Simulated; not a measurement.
# ScIr2: properties at the relaxed cell

The task here is to estimate one member of a computed series from the others.

Program: an electronic-structure code. Level of theory: DFT PBEsol, scalar-relativistic, plane waves, PAW. These are calculated values, not measurements.

1 further run of the same task is left out (set aside as unsound or not needed).

### The structure to begin with

Symmetry: Fd-3m, No. 227, cubic system. The conventional cell has a = 7.324 Å, b = 7.324 Å, c = 7.324 Å, α = 90.00°, β = 90.00°, γ = 90.00°. Sc (site symmetry -43m) has 12 Ir at 3.04 Å and 4 Sc at 3.17 Å as nearest neighbours. Ir (site symmetry -3m) has 6 Ir at 2.59 Å as nearest neighbours.

Coordinates:

```
Sc Ir
1.0
     0.00000    3.66197    3.66197
     3.66197    0.00000    3.66197
     3.66197    3.66197    0.00000
Sc Ir
2 4
Direct
  0.50000 0.50000 0.50000
  0.75000 0.75000 0.75000
  0.12500 0.12500 0.12500
  0.62500 0.12500 0.12500
  0.12500 0.12500 0.62500
  0.12500 0.62500 0.12500
```

This cell was relaxed beforehand with the same method: volume 16.37 Å³/atom, gap on the mesh none (metal).

The first run:

Input file input.yaml:

```yaml
crystal:
  lattice:
    - [0.0, 3.6619695026, 3.6619695026]
    - [3.6619695026, 0.0, 3.6619695026]
    - [3.6619695026, 3.6619695026, 0.0]
  atoms:
    - { symbol: Sc, position: [0.5, 0.5, 0.5] }
    - { symbol: Sc, position: [0.75, 0.75, 0.75] }
    - { symbol: Ir, position: [0.125, 0.125, 0.125] }
    - { symbol: Ir, position: [0.625, 0.125, 0.125] }
    - { symbol: Ir, position: [0.125, 0.125, 0.625] }
    - { symbol: Ir, position: [0.125, 0.625, 0.125] }
basis:
  ecutwfc: 420
kpoints:
  mp_grid: { grid: [8, 8, 8] }
  band_path:
    path:
      - [[0.0, 0.0, 0.0], [0.5, 0.0, 0.5], [0.625, 0.25, 0.625]]
      - [[0.375, 0.375, 0.75], [0.0, 0.0, 0.0], [0.5, 0.5, 0.5], [0.5, 0.25, 0.75], [0.5, 0.0, 0.5]]
    npoints: 14
hamiltonian:
  xc: pbesol
scf:
  occupations: { method: gaussian, width: 0.1 }
  n_extra_bands: 15
output:
  forces: true
  stress: true
  eigenvalues: true
  populations: true
  dos: { projected: true, de: 0.02, nscf_kmesh: { grid: [12, 12, 12] } }
  bader: true
  write_density: true
  write_potential: true
  elf: true
  volumetric_format: npy
```

Launch:

```console
$ dft run input.yaml --threads 1 --pin off --max-ram 2560MiB --backend cpu --events-out ev --progress --plain --runs-dir out
```

Steps of the session up to this table: Static run: bands, density of states and charges; Volume × 0.97; Point at V/V0 = 1.03; Volume × 0.94; Volume × 1.06.

One table of the session follows, with a row left open; its other results are not shown here.

It belongs to the step «Energy against volume». 

| volume (Å³/atom) | energy above the lowest point (meV/atom) | pressure (GPa) |
| --- | --- | --- |
| 15.387 | 49.2 | 17.01 |
| 15.878 | ? | ? |
| 16.369 | 0.0 | 0.01 |
| 16.860 | 10.4 | -6.57 |
| 17.351 | 39.2 | -12.12 |

Q: Estimate the row for volume (Å³/atom) = 15.878 from the others.

Worked estimate for «energy above the lowest point (meV/atom)». A straight line through the neighbours (15.387, 49.2) and (16.369, 0.0) gives 49.2 + (0.0 − 49.2) × (15.878 − 15.387) / (16.369 − 15.387) = 24.6; a parabola fitted to 3 rows on both sides gives 12.9.

As computed: energy above the lowest point (meV/atom): 11.6; pressure (GPa): 7.79. In «energy above the lowest point (meV/atom)» the line misses by +13.0 and the parabola by +1.3.

Wall time of the runs with 6 atoms in the input, where recorded: PBEsol single point (5 runs), 5.9 to 61 s each; PBEsol cell relaxation, 42 s. They ran on one thread of Arm Neoverse V2. The times give a sense of scale, and aren't a controlled comparison. The hosts were shared, and the program was a development build.
